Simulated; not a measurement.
A (001) slab of WSeS (P-3m1 (No. 164)), 12 planes, outer planes S (top) and S (bottom), with 12 atoms (W4Se4S4) in a surface cell of A = 8.954 Å², as cut from the bulk:

```xyz
12
Lattice="3.2155 0.0000 0.0000 -1.6077 2.7847 0.0000 0.0000 0.0000 37.0397" Properties=species:S:1:pos:R:3 pbc="T T T"
S     0.0000    1.8564    7.5000
W     1.6077    0.9282    9.0413
Se    0.0000    1.8564   10.7595
Se    1.6077    0.9282   13.8029
W     0.0000    1.8564   15.5211
S     1.6077    0.9282   17.0624
S     0.0000    1.8564   19.9773
W     1.6077    0.9282   21.5186
Se    0.0000    1.8564   23.2368
Se    1.6077    0.9282   26.2803
W     0.0000    1.8564   27.9984
S     1.6077    0.9282   29.5397
```

Level of theory: DFT PBE+D3(BJ), scalar-relativistic, plane waves, PAW. Plane waves to 420 eV, a k mesh through Γ of 9×9×1 on the computed 12-atom cell and Gaussian smearing (0.05 eV); no spin polarisation. The cell repeats along c with a dipole correction in the vacuum.

Against the same 12 atoms in the bulk, the slab as cut lies 0.323 eV higher and the relaxed slab 0.323 eV higher.

(1) Work out the surface energy before and after relaxation.

(2) What is the ideal work of this cut, per area?

## Answers

(1) The slab has two faces, so γ = (E_slab − N·E_bulk)/(2A), the mean of both. As cut: 0.323/(2 × 8.954) = 0.0180 eV/Å², and 1 eV/Å² = 16.02 J/m², so γ = 0.29 J/m². Relaxed: 0.323/(2 × 8.954) = 0.0180 eV/Å² = 0.29 J/m². Relaxation recovers 0.0 % of the cost of cutting.

(2) Griffith's ideal work is 2γ: 0.58 J/m², whether the new faces relax or not. Other cuts parallel to this plane can cost less. One thickness was run, 12 planes, so γ can still shift with it.

Wall times, where recorded: PBE+D3(BJ) single point (2 runs, 6 to 12 atoms), 23 to 27 s each on one thread (processor not recorded); PBE+D3(BJ) cell relaxation (6 atoms), 28 s on one thread of Intel Xeon Platinum 8488C (Sapphire Rapids); PBE+D3(BJ) relaxation (12 atoms), 2.1 min on one thread (processor not recorded). Each time covers all that its run computed. Some hosts were shared, and the program was a development build.
